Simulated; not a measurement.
Method: DFT PBE, scalar-relativistic, plane waves, PAW. Settings: cutoff 420 eV, Γ-centred meshes spaced at most about 0.3 Å⁻¹, and about 0.25 Å⁻¹ or finer for metals (2π included), Gaussian smearing. No spin polarisation.

Each guess is relaxed in cell and atoms at zero pressure, on a coarse mesh first where it starts far from rest and then on a converged one. The steps can't lower the symmetry of the start, but it can rise. Energies are static (0 K, no zero-point motion).

Two unrelaxed guesses for SnTe:

A.

```
Sn Te
1.0
     3.59481    0.00000    0.00000
     0.00000    3.59481    0.00000
     0.00000    0.00000    5.05234
Sn Te
1 1
Cartesian
  1.7974 1.7974 2.5262
  0.0000 0.0000 0.0000
```

B.

```
Sn Te
1.0
     3.61896    0.00000    0.00000
     0.00000    3.61896    0.00000
     0.00000    0.00000    4.85146
Sn Te
1 1
Direct
  0.00000 0.00000 0.50000
  0.00000 0.00000 0.00000
```

Question: Where do they end, and which end is lower?

Answer: A ends lower, by 19 meV/atom. A: P4/mmm at 32.6 Å³/atom → Pm-3m (caesium chloride type) at 29.4 Å³/atom; B: P4/mmm at 31.8 Å³/atom → P4/mmm at 31.5 Å³/atom. Counting Te atoms around Sn (those within 1.25 times the shortest such distance or 1.15 times the sum of covalent radii; the shortest distance is added where it is long for a bond), the end of A has Sn 8 from 3.4 Å and the end of B has Sn 2. End of A. Conventional cell: a = 3.887 Å. Sn is surrounded by 8 Te at 3.37 Å and 6 Sn at 3.89 Å; Te has 8 Sn at 3.37 Å and 6 Te at 3.89 Å. End of B. Conventional cell: a = 3.146 Å, c = 6.354 Å. Around Sn lie 4 Sn at 3.15 Å and 2 Te at 3.18 Å; around Te lie 4 Te at 3.15 Å and 2 Sn at 3.18 Å.

Ends held by symmetry can be saddle points. Neither end is the lowest form computed: that has the rock salt type, space group Fm-3m (No. 225), is reached from a cell as deposited in COD and lies 241 meV/atom below the better end. The k mesh leaves some 4 meV/atom of noise in the energy of each metallic cell. Spin–orbit coupling, which can matter for Te, is left out. Some types were kept out of the candidates beforehand, so the set may lack a known form.
